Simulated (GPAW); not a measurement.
Wanted: an ASE script for a GPAW 26.7.0 run.

* Task: relaxation of cell and atoms
* Functional: PBEsol
* Dispersion: D3(BJ)
* Potentials or basis: PAW data sets generated in the run's folder for this functional
* Cutoff: 800 eV
* Basis: pw
* k mesh: 7 × 7 × 6
* Occupations: fermi-dirac, width 0.05 eV
* Spin: collinear spin, ferromagnetic start
* Starting moments: [3.0, 0.0, 0.0] μB
* Maxiter: 150
* Optimizer: BFGS
* Fmax: 0.02 eV/Å
* Max steps: 60
* Convergence: density=1e-05 forces=0.0001

The system is CrB2.

```
Cr B
1.0
     2.97000    0.00000    0.00000
    -1.48500    2.57210    0.00000
     0.00000    0.00000    3.07000
Cr B
1 2
Direct
  0.00000 0.00000 0.00000
  0.66667 0.33333 0.50000
  0.33333 0.66667 0.50000
```

One way to write it, as run:

run.py

```python
from ase import Atoms
from ase.calculators.mixing import SumCalculator
from ase.filters import FrechetCellFilter
from ase.io import write
from ase.optimize import BFGS
from dftd3.ase import DFTD3
from gpaw import GPAW, PW, setup_paths

setup_paths.insert(0, '.')

atoms = Atoms(['Cr', 'B', 'B'],
              cell=[[2.97, 0.0, 0.0],
                    [-1.485, 2.5720954492, 0.0],
                    [0.0, 0.0, 3.07]],
              scaled_positions=[[0.0, 0.0, 0.0],
                                [0.6666666667, 0.3333333333, 0.5],
                                [0.3333333333, 0.6666666667, 0.5]],
              pbc=True)
atoms.set_initial_magnetic_moments([3.0, 0.0, 0.0])

calc = GPAW(mode=PW(800),
            xc='PBEsol',
            kpts={'size': (7, 7, 6), 'gamma': True},
            occupations={'name': 'fermi-dirac', 'width': 0.05},
            nbands=16,
            convergence={'density': 1e-05, 'forces': 0.0001},
            maxiter=150,
            txt='gpaw.txt')
atoms.calc = SumCalculator([calc, DFTD3(method='pbesol', damping='d3bj')])
opt = BFGS(FrechetCellFilter(atoms), trajectory='relax.traj', logfile='-')
done = opt.run(fmax=0.02, steps=60)
calc.write('gs.gpw')
write('result.traj', atoms)
print('Converged:', done)
print('Cell:', atoms.cell.cellpar().round(4))
print('Volume:', round(atoms.get_volume(), 4))
print(atoms.get_scaled_positions().round(5))
```

Potentials or basis: PAW data sets generated in the run's folder for this functional, pw.

Command:

```console
$ gpaw-setup -f PBEsol B Cr
$ OMP_NUM_THREADS=1 python run.py
```

It gave:

```
Relaxed volume                         : 7.33 Å³/atom
Relaxed cell                           : a = 2.937 Å, b = 2.937 Å, c = 2.941 Å, α = 90.00°, β = 90.00°, γ = 120.00°
Space group after relaxing (to 0.05 Å) : P6/mmm (No. 191)
Energy gained by relaxing              : 25.2 meV/atom
Ionic steps                            : 8
Pressure after relaxing                : -0.2 GPa
Band gap on the k mesh                 : none (metal or under the smearing width)
Net moment                             : 0.86 μB per cell
Site moments                           : Cr +0.83; B -0.00 μB
Dispersion energy per atom             : -0.295 eV
```

Caveat: each step starts from the last one's moments, so a moment once lost doesn't come back; the real-space grid changes only in steps as the cell moves; a cell with one magnetic atom can't hold antiferromagnetic order, which such compounds often take; pairwise dispersion overbinds metals, which lowers pressure and volume.

Run time: 2.4 min on 1 thread of Arm Neoverse V2 (shared host), peak memory 0.31 GiB.
